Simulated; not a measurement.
## ZrOs: one input, then a changed one

The cell is COD entry 1523503, as deposited and not checked against the literature; nothing was relaxed.

First run: DFT, PBE, all-electron LAPW, scalar-relativistic.

Command: `dft run input.yaml --threads 1 --pin off --max-ram 2048MiB --backend cpu --events-out ev --progress --plain --runs-dir out` The run took 5.8 s on 1 thread of Arm Neoverse V2, with other jobs on the host, peak memory 0.3 GiB.

```yaml
crystal:
  lattice:
    - [3.263, 0.0, 0.0]
    - [0.0, 3.263, 0.0]
    - [0.0, 0.0, 3.263]
  atoms:
    - { symbol: Zr, position: [0.5, 0.5, 0.5] }
    - { symbol: Os, position: [0.0, 0.0, 0.0] }
kpoints:
  mp_grid: { grid: [4, 4, 4] }
scf:
  occupations: { method: fermi_dirac, width: 0.03 }
hamiltonian:
  xc: pbe
  pseudopotentials: { kind: all_electron, lapw: { basis_error: 0.00025 } }
output:
  forces: true
  stress: true
  eigenvalues: true
```

Result: converged; pressure 4.97 GPa; no gap on the k mesh; 9 SCF iterations.

No spin–orbit coupling, which matters for the heavy atoms here.

The input is then changed:

```diff
@@ -14,4 +14,5 @@
   xc: pbe
   pseudopotentials: { kind: all_electron, lapw: { basis_error: 0.00025 } }
+  dispersion: d4
 output:
   forces: true
```

(1) Predict the outcome of the changed run.

Results:

(1) It converged; pressure 0.93 GPa; no gap on the k mesh; 9 SCF iterations.
